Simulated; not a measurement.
# NMR crystallography of In2O3 with Bi replacing In: given against relaxed positions

Start: a supercell of In2O3 (corundum type, R-3c) built from a computed structure from the Materials Project (it need not be an observed phase), with all atoms left at the host's positions.

Space group R3:H (No. 146); a = 11.0324, c = 14.5911 Å, γ = 120.00°.

```
site  Wyckoff  site symmetry       x       y       z
  Bi       3a             3.  0.0000  0.0000  0.6429
 In2       9b              1  0.8333  0.1667  0.3096
 In5       3a             3.  0.0000  0.0000  0.8571
 In6       9b              1  0.8333  0.1667  0.5238
 In9       3a             3.  0.0000  0.0000  0.3571
In10       9b              1  0.1667  0.8333  0.6904
In13       3a             3.  0.0000  0.0000  0.1429
In14       9b              1  0.1667  0.8333  0.4762
 O17       9b              1  0.8333  0.8149  0.4167
 O18       9b              1  0.3333  0.3149  0.4167
 O19       9b              1  0.8333  0.3149  0.4167
 O20       9b              1  0.0000  0.1482  0.7500
 O29       9b              1  0.1667  0.1851  0.5833
 O30       9b              1  0.6667  0.6851  0.5833
 O31       9b              1  0.1667  0.6851  0.5833
 O32       9b              1  0.0000  0.8518  0.2500
```

One atom of each set is listed; the run and its k-mesh use a cell of 40 atoms with edges of 8.01, 8.01, 8.01 Å.

The numbers come from a DFT calculation (PBE, plane waves and PAW, scalar-relativistic, 420 eV cutoff, Γ-centred 3×3×3 k-points, Fermi–Dirac smearing 0.01 eV).

The largest force at the start is 1.9 eV/Å. Relaxing the ions at fixed cell moves them by 0.180 Å at most (atom 37, O) and 0.061 Å rms.

```tsv
site	moved (Å)	first shell before	first shell after	V_zz before (10²¹ V/m²)	η before
Bi	0.115	6 O at 2.13–2.26 Å	6 O at 2.26–2.38 Å	11.65	0.00
In5	0.018	6 O at 2.13–2.26 Å	6 O at 2.10–2.27 Å	4.78	0.00
In6	0.043	6 O at 2.13–2.26 Å	6 O at 2.11–2.27 Å	4.30	0.18
In9	0.009	6 O at 2.13–2.26 Å	6 O at 2.13–2.26 Å	4.32	0.00
In10	0.051	6 O at 2.13–2.26 Å	6 O at 2.11–2.26 Å	4.53	0.16
In14	0.026	6 O at 2.13–2.26 Å	6 O at 2.12–2.29 Å	4.49	0.20
O20	0.053	3 In at 2.13–2.26 Å, 1 Bi at 2.26 Å	3 In at 2.12–2.27 Å, 1 Bi at 2.38 Å	-4.42	0.50
O29	0.180	1 Bi at 2.13 Å, 3 In at 2.13–2.26 Å	3 In at 2.11–2.24 Å, 1 Bi at 2.26 Å	-3.75	0.71
O30	0.024	4 In at 2.13–2.26 Å	4 In at 2.13–2.29 Å	-4.47	0.55
O31	0.031	4 In at 2.13–2.26 Å	4 In at 2.10–2.28 Å	-4.52	0.54
O32	0.027	4 In at 2.13–2.26 Å	4 In at 2.12–2.26 Å	-4.51	0.56
```

Question: What are V_zz and η after the relaxation?

Answer: 

| site | V_zz after | η after | change of V_zz |
| --- | --- | --- | --- |
| Bi | 13.60 | 0.00 | +1.95 |
| In5 | 5.84 | 0.00 | +1.06 |
| In6 | 4.31 | 0.49 | +0.01 |
| In9 | 3.57 | 0.00 | -0.75 |
| In10 | 4.52 | 0.67 | -0.01 |
| In14 | 4.78 | 0.62 | +0.29 |
| O20 | -4.50 | 0.62 | -0.08 |
| O29 | 3.58 | 0.99 | – |
| O30 | -4.71 | 0.51 | -0.24 |
| O31 | -4.22 | 0.74 | +0.30 |
| O32 | -4.20 | 0.76 | +0.31 |

The largest change of V_zz along a kept axis is on Bi, from 11.65 to 13.60. The whole tensor moves most on In14, by 3.17 along its most changed direction. In per cent, |V_zz| changes by +17 on Bi, -17 to +22 on In, -7 to +6 on O (all sites that start above 0.5, bar those whose gradient vanishes or changes sign or whose main axis turns by over 40°). Where |V_zz| stays above 0.1 and the axes keep their order, η moves most on In10, from 0.16 to 0.67. On In14, In6 V_xx and V_yy change places (or their axes turn by over 50°), so the two values of η hide a larger change. On O29 the largest principal value lies along another axis in the second run, so the two V_zz can't be compared directly. The table leaves out 5 of the 16 sites, with |V_zz| up to 5.25; their tensors move by 1.22 at most along any direction. The statements above cover all sites. The host's own positions weren't relaxed first, so part of the change far from the defect can be the host's relaxation.

The defect repeats with the cell of 40 atoms, so it feels its images: sites between two images don't show the values beside a lone defect, and zeros or small values of η there can come from the images' arrangement. In and O carry a gradient in the pure host already, so the values there aren't the defect's effect alone. Spin–orbit coupling is left out, which by the program's warning shifts gradients at and beside heavy atoms such as Bi by some per cent, and by up to a factor of two.
Before: The cell keeps the host's lattice, where the PBE pressure is 9 GPa. The neighbours have not yet relaxed around the defect (largest force 1.9 eV/Å), so a real crystal will differ.
After: The relaxation keeps the site symmetry 3 of the start, so the impurity can move only along its axis; a start off the site could end lower. The cell keeps the host's lattice, where the PBE pressure is 8 GPa.

Run times: of two timed runs behind this (inputs of 40 atoms), the shorter took 3.1 min of wall time and the longer 11 min, on one thread of Arm Neoverse V1. Launch command: `dft run input.yaml --threads 1 --pin off --max-ram 3072MiB --backend cpu --events-out ev --progress --plain --runs-dir out`. The machines were shared with other jobs. The program was a development build.
